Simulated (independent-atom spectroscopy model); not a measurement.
Model calculation of the refractive index n = 1 − δ + i β from Henke atomic scattering factors, independent atoms; the tables cover 30 eV to 30 keV.

The intended calculation: HoCuAs₂, density 8.519 g/cm³, photon energy 2984.3 eV.

Q: This was typed. What does the program do?

```yaml
formula: HoCuAs2
density: 8519   # g/cm3
photon_energy: 2984.3   # eV
```

A: It runs and returns δ = 1.648e-01, β = 3.458e-02. The density was typed in kg/m³, 1000 times too large, and δ and β scale with it. The sound input gives δ = 1.648e-04 and β = 3.458e-05.
